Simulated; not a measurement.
# SiO₂ — electric field gradients

The cell is a Materials Project structure (computed, not necessarily an observed phase), taken as it stands.

Space group Ama2 (No. 40); a = 8.2771, b = 8.8087, c = 4.9620 Å.

| site | Wyckoff | site symmetry | x | y | z |
| --- | --- | --- | --- | --- | --- |
| Si | 8c | 1 | 0.9373 | 0.1642 | 0.5045 |
| O5 | 4a | ..2 | 0.0000 | 0.0000 | 0.6034 |
| O6 | 8c | 1 | 0.5433 | 0.7833 | 0.2486 |
| O7 | 4b | m.. | 0.2500 | 0.8438 | 0.4174 |

One atom of each set is listed; the run and its k-mesh use a cell of 12 atoms with edges of 8.28, 5.06, 5.06 Å.

Level of theory: DFT, PBE, plane waves and PAW (field gradients read without the response of the frozen cores, which leaves them typically 4 to 6 % off), scalar-relativistic, 420 eV cutoff, Γ-centred 3×5×5 k-points, Fermi–Dirac smearing 0.02 eV.

V_zz is the principal component of the electric field gradient with the largest magnitude, η = (V_xx − V_yy)/V_zz and C_Q = eQV_zz/h. ν_Q = 3|C_Q|/[2I(2I − 1)].

17O: I = 5/2, Q = -25.58 mb. Quadrupole moments are those of Pyykkö's year-2017 table.

Task: What field gradients does the calculation give at each kind of site?

Result: 

| site | atoms | first shell | C_Q (MHz) | η | ν_Q (MHz) |
| --- | --- | --- | --- | --- | --- |
| O5 | 2 | 2 Si at 1.61 Å, angle 145° | -5.87 | 0.18 | 0.880 |
| O6 | 4 | 2 Si at 1.61 Å, angle 147° | -5.96 | 0.16 | 0.893 |
| O7 | 2 | 2 Si at 1.61 Å, angle 148° | -6.00 | 0.13 | 0.899 |

At O5, O6 and O7 V_zz runs parallel to the line that joins its two neighbours (within 1°) in each case.

Si has no stable isotope with a ground-state quadrupole moment in the table, so these sites are left out.

At this cell the principal stresses reach 5 GPa in size with PBE, which can matter for small gradients. The largest force is 0.3 eV/Å, so the atoms aren't at the calculated equilibrium and relaxing them would move these values.

The run took 13 s of wall time (13 s of CPU time) and 0.47 GiB at its peak, on 1 thread of Intel Xeon Platinum 8488C (Sapphire Rapids) (x86_64; 16 cores open to the job, memory cap 3.0 GiB, no GPU), a shared host with a load of 0.2 a core.
